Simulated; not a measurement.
# C: computed DOS

```cif
data_structure
_symmetry_space_group_name_H-M 'P 1'
_symmetry_Int_Tables_number 1
_cell_length_a 2.5178
_cell_length_b 2.5178
_cell_length_c 2.5178
_cell_angle_alpha 60.000
_cell_angle_beta 60.000
_cell_angle_gamma 60.000
_cell_volume 11.29
loop_
_atom_site_label
_atom_site_type_symbol
_atom_site_fract_x
_atom_site_fract_y
_atom_site_fract_z
_atom_site_occupancy
C1 C 0.00000 0.00000 0.00000 1
C2 C 0.25000 0.25000 0.25000 1
```

The runs use the primitive cell with vectors (0.000, 1.780, 1.780), (1.780, 0.000, 1.780), (1.780, 1.780, 0.000) Å, to which the k mesh refers.

The cell is the one relaxed in the Materials Project (mp-66), not relaxed further here; entries there can be hypothetical.

Computed with DFT, r2SCAN, all-electron LAPW, scalar-relativistic.

Sampling and basis: a Γ-centred 14×14×14 k mesh, Fermi–Dirac smearing of 0.03 eV, basis error target 0.5 meV/atom, no spin polarisation.

(1) Which of the resolved shells contributes most in the top eV of the valence band?

(2) Tabulate the density of states.

Results:

(1) C 2p, with 98 % of all states there; C 2s follows with 1 %.

(2) States per eV and cell, averaged over 0.4 eV, from -5.8 to 0.0 eV, with energies (bin centres) from the valence-band top; empty bins are left out. The partial columns, the largest 2 alone, are projections on Löwdin-orthogonalised atomic shells (those that the program's projection atoms carry: the occupied ones and, for some elements, an empty d or f shell; other empty shells have no column), summed over atoms of an element. Weights on diffuse s and p shells depend on that basis and aren't pure angular character.
```
E (eV)  total  C 2p  C 2s
  -5.7   0.72  0.68  0.04
  -5.3   0.69  0.66  0.04
  -4.9   0.69  0.65  0.03
  -4.5   0.67  0.64  0.03
  -4.1   0.66  0.63  0.02
  -3.7   0.62  0.60  0.02
  -3.3   0.62  0.60  0.02
  -2.9   0.50  0.48  0.01
  -2.5   0.36  0.35  0.01
  -2.1   0.28  0.27  0.01
  -1.7   0.22  0.22  0.01
  -1.3   0.18  0.17  0.00
  -0.9   0.13  0.13  0.00
  -0.5   0.08  0.08  0.00
  -0.1   0.02  0.02  0.00
```

Run time: the run behind this (2 atoms in its input) took 8.7 s of wall time on one thread (processor not recorded). Launch command: `dft run input.yaml --threads 1 --pin off --max-ram 2048MiB --backend cpu --events-out ev --progress --plain --runs-dir out`. The program was a development build.
